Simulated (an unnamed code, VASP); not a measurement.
Given: the input of a run of the unnamed code on MgTe.

File input.yaml:

```yaml
crystal:
  lattice:
    - [4.52, 0.0, 0.0]
    - [-2.26, 3.9144348251, 0.0]
    - [0.0, 0.0, 7.33]
  atoms:
    - { symbol: Te, position: [0.6666666667, 0.3333333333, 0.885] }
    - { symbol: Te, position: [0.3333333333, 0.6666666667, 0.385] }
    - { symbol: Mg, position: [0.6666666667, 0.3333333333, 0.5] }
    - { symbol: Mg, position: [0.3333333333, 0.6666666667, 0.0] }
hamiltonian:
  xc: pbe
  pseudopotentials: { kind: paw }
kpoints:
  mp_grid: { grid: [7, 7, 4] }
scf:
  occupations: { method: fermi_dirac, width: 0.05 }
output:
  forces: true
  stress: true
  eigenvalues: true
relax:
  f_tol: 0.01
  max_steps: 40
  cell: { stress_tol: 0.05 }
```

Potentials or basis: unnamed-code PAW.

Command:

```sh
$ dft run input.yaml --threads 1 --pin off --max-ram 3584MiB --backend cpu --events-out ev --progress --plain --runs-dir out
```

Problem. Set up the same calculation for VASP 6.6.1. Potentials there: VASP PAW PBE potentials, release 64 (Te, Mg).

Solution. As run (the cutoff follows the program's own potentials):

File INCAR:

```
  ALGO = Normal
  EDIFF = 1E-6
  EDIFFG = -0.02
  ENCUT = 600
  GGA = PE
  IBRION = 2
  ISIF = 3
  ISMEAR = -1
  LASPH = True
  LCHARG = False
  LREAL = False
  LWAVE = False
  NELM = 60
  NSW = 40
  PREC = Accurate
  SIGMA = 0.05
```

KPOINTS

```
k-points
0
Gamma
  7 7 4
```

Contents of POSCAR:

```
MgTe
1.0
    4.5200000000      0.0000000000      0.0000000000
   -2.2600000000      3.9144348251      0.0000000000
    0.0000000000      0.0000000000      7.3300000000
Te Mg
2 2
Direct
    0.6666666667      0.3333333333      0.8850000000
    0.3333333333      0.6666666667      0.3850000000
    0.6666666667      0.3333333333      0.5000000000
    0.3333333333      0.6666666667      0.0000000000
```

Potentials or basis: VASP PAW PBE potentials, release 64 (Te, Mg).

The run is started by

```bash
$ cat potpaw_PBE.64/Te/POTCAR potpaw_PBE.64/Mg/POTCAR > POTCAR
$ mpirun -np 1 vasp_std > vasp.out
```

Both were run:

|  | VASP | unnamed code | unnamed code less VASP |
| --- | --- | --- | --- |
| gap on the k mesh at the Fermi level, each at its own relaxed structure (eV) | 2.36 | 2.37 | +0.008 |
| relaxed volume (Å³/atom) | 34.49 | 34.51 | +0.023 |
| relaxed cell length with the largest relative difference (Å) | 7.501 | 7.506 | +0.0050 |
| energy change over the relaxation (meV/atom) | -18 | -18 | -0.1 |

The two sets of potentials don't hold the same shells in valence.

Caveats: spin-orbit coupling is left out, which moves the levels of the heavy elements; odd divisions of the mesh miss points on the zone boundary, where band edges often lie, so the gap on the mesh can be too wide (unnamed code); the plane-wave basis is chosen anew once the cell has moved, so the energies of steps on either side of that aren't comparable (unnamed code). As with any semilocal functional, this PBE gap is likely too small. PBE usually gives volumes a little too large and moduli too small.

Time and hardware:

- unnamed code: 28 s of wall time on 1 thread of an Intel Xeon at 2.3 GHz, started by `dft run input.yaml --threads 1 --pin off --max-ram 3584MiB --backend cpu --events-out ev --progress --plain --runs-dir out`.

Each run was timed once on a host shared with other jobs, which can slow it. The unnamed code's time covers its whole relaxation, of 5 steps. The unnamed code was a development build. These times show the scale of the cost.
